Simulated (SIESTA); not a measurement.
The system is NbRu.

```
CELL_PARAMETERS angstrom
3.00000 0.00000 0.00000
0.00000 3.00000 0.00000
0.00000 0.00000 3.38000
ATOMIC_POSITIONS crystal
Ru 0.50000 0.50000 0.50000
Nb 0.00000 0.00000 0.00000
```

| Property | Result |
| --- | --- |
| Program | SIESTA 5.4.2 |
| Task | relaxation of cell and atoms |
| Functional | PBEsol |
| Potentials or basis | PseudoDojo 0.4 standard (PBEsol files) |
| Basis | DZP (energy shift 0.003 Ry; two zetas on semicore shells) |
| Grid cutoff | 1200 Ry |
| Energy shift | 0.003 Ry |
| k mesh | 7 × 7 × 6 |
| Occupations | fermi-dirac, width 0.05 eV |
| Spin | no spin polarisation |

At the start: pressure 7.7 GPa; volume 15.21 Å³/atom.

Q: Where does the relaxation end?

A: Over 6 steps the energy falls by 17.7 meV/atom and the volume is 15.63 Å³/atom (+2.8 %); space group P4/mmm (No. 123, to 0.05 Å).

The path:
```
step  energy change (eV)  largest force (eV/Å)  pressure (GPa)  volume (Å³)
   1              0.0000                0.0000            7.69        30.42
   2             -0.0060                0.0000            6.64        30.53
   3             -0.0276                0.0000            0.23        31.26
   4             -0.0313                0.0000           -0.89        31.38
   5             -0.0355                0.0000           -0.07        31.28
   6             -0.0355                0.0000            0.01        31.27
```

Final structure:
```cif
data_structure
_symmetry_space_group_name_H-M 'P 1'
_symmetry_Int_Tables_number 1
_cell_length_a 3.0577
_cell_length_b 3.0577
_cell_length_c 3.3441
_cell_angle_alpha 90.000
_cell_angle_beta 90.000
_cell_angle_gamma 90.000
_cell_volume 31.27
loop_
_atom_site_label
_atom_site_type_symbol
_atom_site_fract_x
_atom_site_fract_y
_atom_site_fract_z
_atom_site_occupancy
Ru1 Ru 0.50000 0.50000 0.50000 1
Nb1 Nb 0.00000 0.00000 0.00000 1
```

Caveat: the basis of atomic orbitals isn't converged, which shifts pressures, moduli and gaps.

Timing: the PBEsol cell relaxation behind this (2 atoms in its input) took 18 min (wall time) on one thread of Intel Xeon Platinum 8259CL (Skylake/Cascade Lake). The command was `siesta < NbRu.fdf > NbRu.out 2>&1`. The host was shared with other jobs, which can slow a run.
